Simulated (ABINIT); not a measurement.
# MnAu (P4/mmm) in ABINIT: a series of runs, part 2 of 2

ABINIT 10.8.3 (patched build). Earlier steps stand in the parts before.

**3. Single point, PBE, collinear spin, ferromagnetic start**

The input, run.abi:

```
# Pseudopotentials
pp_dirpath "./"
pseudos "Au.GGA_PBE-JTH.xml, Mn.GGA_PBE-JTH.xml"

# Structure
acell 3.188725 3.188725 3.309863 Angstrom
rprim
     1.0000000000     0.0000000000     0.0000000000
     0.0000000000     1.0000000000     0.0000000000
     0.0000000000     0.0000000000     1.0000000000
ntypat 2
znucl 79 25
natom 2
typat 1 2
xred
     0.0000000000     0.0000000000     0.0000000000
     0.5000000000     0.5000000000     0.5000000000

# Plane-wave basis
ecut 707.496042 eV
pawecutdg 48.0
pawxcdev 0

# k points
kptopt 1
ngkpt 5 5 5
nshiftk 1
shiftk 0.0 0.0 0.0

# Exchange and correlation
ixc 11

# Bands and occupations
nband 18
occopt 3
tsmear 0.00183747

# Spin
nsppol 2
spinat
     0.0000000000     0.0000000000     0.0000000000
     0.0000000000     0.0000000000     4.0000000000

# SCF cycle
nstep 100
tolvrs 1.0e-9

# Output
iomode 3
prtwf 0
prtden 0
prteig 0
prtebands 0
enunit 2
```

Potentials or basis: JTH PAW PBE v2.0.

Launch:

```bash
> abinit run.abi > log 2>&1
```

Hardware: 1 thread of Arm Neoverse V2, shared host.

Results (log left out):

```
Free energy                                           : -3781.6862 eV
Pressure                                              : -2.2 GPa
Band gap on the k mesh                                : none (metal or under the smearing width)
Net moment                                            : 3.87 μB per cell
Site moments                                          : Au +0.02; Mn +3.70 μB
Valence electrons inside the program's atomic spheres : Au 9.53; Mn 13.02
```

Stress tensor (GPa, compression positive):
```
-2.60  0.00  0.00
 0.00 -2.60  0.00
 0.00  0.00 -1.45
```

Levels at points of the mesh, in eV from the Fermi level:
Spin up:
```tsv
k point	band 12	band 13	band 14	band 15	band 16	band 17	band 18
(0.00, 0.00, 0.00)	-2.21	-1.44	-1.39	-1.39	5.55	6.65	6.65
```
Spin down:
```tsv
k point	band 7	band 8	band 9	band 10	band 11	band 12	band 13	band 14	band 15	band 16
(0.00, 0.00, 0.00)	-5.77	-3.91	-3.91	-3.77	0.84	1.02	1.87	1.87	1.87	5.94
```

Caveat: the k mesh is coarse (spacing up to 0.39 Å⁻¹), so the values aren't converged. Spin-orbit coupling is left out, which matters for the levels of Au.

**4. Single point, PBE, collinear spin, ferromagnetic start**

run.abi, as its differences from that of step 3:

```diff
@@ -41,3 +41,3 @@
      0.0000000000     0.0000000000     0.0000000000
-     0.0000000000     0.0000000000     4.0000000000
+     0.0000000000     0.0000000000     5.0000000000
```

Potentials or basis: JTH PAW PBE v2.0.

Launch:

```bash
> abinit run.abi > log 2>&1
```

run.abo:

```text
.Version 10.8.3 of ABINIT
 Symmetries : space group P4/m m m (#123); Bravais tP (primitive tetrag.)
================================================================================
 Values of the parameters that define the memory need of the present run
     intxc =       0    ionmov =       0      iscf =      17    lmnmax =      18
     lnmax =       6     mgfft =      30  mpssoang =       3    mqgrid =    3001
     natom =       2  nloc_mem =       2    nspden =       2   nspinor =       1
    nsppol =       2      nsym =      16    n1xccc =       1    ntypat =       2
    occopt =       3   xclevel =       2
       mpw =        1460          nfft =       27000          nkpt =          18
 PAW method is used; the additional fine FFT grid is defined by:
   mgfftf=        40    nfftf =     64000
================================================================================
================================================================================

--------------------------------------------------------------------------------
[... 285 lines left out ...]
  sigma(2 2)=  8.82825723E-05  sigma(3 1)=  0.00000000E+00
  sigma(3 3)=  4.91459772E-05  sigma(2 1)=  0.00000000E+00

-Cartesian components of stress tensor (GPa)         [Pressure= -2.2136E+00 GPa]
- sigma(1 1)=  2.59736295E+00  sigma(3 2)=  0.00000000E+00
- sigma(2 2)=  2.59736295E+00  sigma(3 1)=  0.00000000E+00
- sigma(3 3)=  1.44592457E+00  sigma(2 1)=  0.00000000E+00

== END DATASET(S) ==============================================================
================================================================================

 -outvars: echo values of variables after computation  --------
            acell      6.0258169408E+00  6.0258169408E+00  6.2547345843E+00 Bohr
           etotal     -1.3897440494E+02
            fcart     -0.0000000000E+00 -0.0000000000E+00 -0.0000000000E+00
                      -0.0000000000E+00 -0.0000000000E+00 -0.0000000000E+00
           strten      8.8282572348E-05  8.8282572348E-05  4.9145977163E-05
                       0.0000000000E+00  0.0000000000E+00  0.0000000000E+00
           xangst      0.0000000000E+00  0.0000000000E+00  0.0000000000E+00
                       1.5943625000E+00  1.5943625000E+00  1.6549315000E+00
             xred      0.0000000000E+00  0.0000000000E+00  0.0000000000E+00
                       5.0000000000E-01  5.0000000000E-01  5.0000000000E-01
 Calculation completed.
```

Hardware: 1 thread of Arm Neoverse V2, shared host.

Results:

```yaml
Free_energy: -3781.6862 eV
Pressure: -2.2 GPa
Band_gap_on_the_k_mesh: none (metal or under the smearing width)
Net_moment: 3.87 μB per cell
Site_moments: Au +0.02; Mn +3.70 μB
Valence_electrons_inside_the_program's_atomic_spheres: Au 9.53; Mn 13.02
```

Levels at points of the mesh, in eV from the Fermi level:
Spin up:
| k point | band 12 | band 13 | band 14 | band 15 | band 16 | band 17 | band 18 |
| --- | --- | --- | --- | --- | --- | --- | --- |
| (0.00, 0.00, 0.00) | -2.21 | -1.44 | -1.39 | -1.39 | 5.55 | 6.65 | 6.65 |
Spin down:
| k point | band 7 | band 8 | band 9 | band 10 | band 11 | band 12 | band 13 | band 14 | band 15 | band 16 |
| --- | --- | --- | --- | --- | --- | --- | --- | --- | --- | --- |
| (0.00, 0.00, 0.00) | -5.77 | -3.91 | -3.91 | -3.77 | 0.84 | 1.02 | 1.87 | 1.87 | 1.87 | 5.94 |

Caveat: the k mesh is coarse (spacing up to 0.39 Å⁻¹), so the values aren't converged.
